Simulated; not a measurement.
# Choice of functional: BaO

```yaml
crystal:
  lattice:
    - [0.00000, 2.75000, 2.75000]
    - [2.75000, 0.00000, 2.75000]
    - [2.75000, 2.75000, 0.00000]
  atoms:
    - { symbol: Ba, position: [0.00000, 0.00000, 0.00000] }
    - { symbol: O, position: [0.50000, 0.50000, 0.50000] }
```

Atoms are numbered in the order listed.

The cell is COD entry 5910030, as deposited and not checked against the literature; nothing was relaxed. It differs from other determinations.

Spin–orbit coupling is left out, though it moves levels of the heavy atoms by tenths of an eV or more.

One fixed cell is solved with several functionals by all-electron LAPW, scalar-relativistically. A positive pressure means that the functional wants a larger cell.

Sampling and basis: a Γ-centred 8×8×8 k mesh, Fermi–Dirac smearing of 0.02 eV, basis error target 0.5 meV/atom, no spin polarisation.

(1) Order the settings by the pressure that they give at this fixed cell, lowest first.
A. LDA
B. PBEsol
C. PBE
D. r²SCAN

Answers

(1) A (-2.85 GPa), B (-0.42 GPa), D (1.92 GPa), C (3.03 GPa).

Timing: 4 timed runs behind this (inputs of 2 atoms) took 10 to 20 s of wall time each, on one thread of Arm Neoverse V1 or Intel Xeon Platinum 8488C (Sapphire Rapids). The hosts were shared with other jobs. The program was a development build.
